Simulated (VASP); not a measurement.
# Projections on local functions: projector of a shell that the potential lacks

Each of these inputs has this fault, where another one for the same material works.

| Material | Functional | What happens |
|---|---|---|
| ZnS, F-43m (no. 216) | PBE | stops: LPRJ_READER: function: 1 no state with L= 3 on species Zn |
| Au, Fm-3m (no. 225) | PBE | stops: LPRJ_READER: function: 1 no state with L= 3 on species Au |
| CdTe, F-43m (no. 216) | PBE | stops: LPRJ_READER: function: 1 no state with L= 3 on species Te |
| GaAs, F-43m (no. 216) | PBE | stops: LPRJ_READER: function: 1 no state with L= 3 on species As |
| CoO, Fm-3m (no. 225) | PBEsol | stops: LPRJ_READER: function: 1 no state with L= 3 on species Co |
| BAs, F-43m (no. 216) | PBEsol | stops: LPRJ_READER: function: 1 no state with L= 3 on species As |
| AlN, F-43m (no. 216) | PBE | stops: LPRJ_READER: function: 1 no state with L= 3 on species Al |
| AgCl, Fm-3m (no. 225) | LDA | stops: LPRJ_READER: function: 1 no state with L= 3 on species Ag |

The input for ZnS that works:

INCAR.step1:
```
SYSTEM = ZnS
PREC = Accurate
ENCUT = 500
EDIFF = 1E-6
ISMEAR = 0
SIGMA = 0.02
LASPH = .TRUE.
LREAL = .FALSE.
ALGO = Normal
NELM = 120
LWAVE = .TRUE.
LCHARG = .FALSE.
NBANDS = 20
KPAR = 2
GGA = PE
```

INCAR.step2:
```
PREC = Accurate
ENCUT = 500
EDIFF = 1E-6
ISMEAR = 0
SIGMA = 0.02
LASPH = True
LREAL = False
ALGO = None
NELM = 1
LCHARG = False
NBANDS = 20
GGA = PE
ISTART = 1
LWAVE = False
LOCPROJ = "1 : s : Pr
1 : p : Pr
1 : d : Pr
2 : s : Pr
2 : p : Pr"
```

INCAR.step3:
```
PREC = Accurate
ENCUT = 500
EDIFF = 1E-6
ISMEAR = 0
SIGMA = 0.02
LASPH = True
LREAL = False
ALGO = None
NELM = 1
LCHARG = False
NBANDS = 20
GGA = PE
ISTART = 1
LWAVE = False
LOCPROJ = "1 : s : Hy 1 2.0
1 : p : Hy 1 2.0
1 : d : Hy 1 2.0
2 : s : Hy 1 2.0
2 : p : Hy 1 2.0"
```

KPOINTS:
```
Automatic mesh
0
Gamma
  6 6 6
  0 0 0
```

POSCAR:
```
ZnS
1.0
    0.0000000000      2.7020000000      2.7020000000
    2.7020000000      0.0000000000      2.7020000000
    2.7020000000      2.7020000000      0.0000000000
Zn S
1 1
Direct
    0.7500000000      0.7500000000      0.7500000000
    0.0000000000      0.0000000000      0.0000000000
```

Commands (each step's output is kept before the next begins):
```
cat potpaw_PBE.64/Zn/POTCAR potpaw_PBE.64/S/POTCAR > POTCAR
cp INCAR.step1 INCAR
mpirun -np 2 vasp_std > vasp.out
cp INCAR.step2 INCAR
mpirun -np 1 vasp_std > vasp.out
cp INCAR.step3 INCAR
mpirun -np 1 vasp_std > vasp.out
```

Changes against the working input:
```
(step 2)
- LOCPROJ = "1 : s : Pr
1 : p : Pr
1 : d : Pr
2 : s : Pr
2 : p : Pr"
+ LOCPROJ = 1 : f : Pr
```
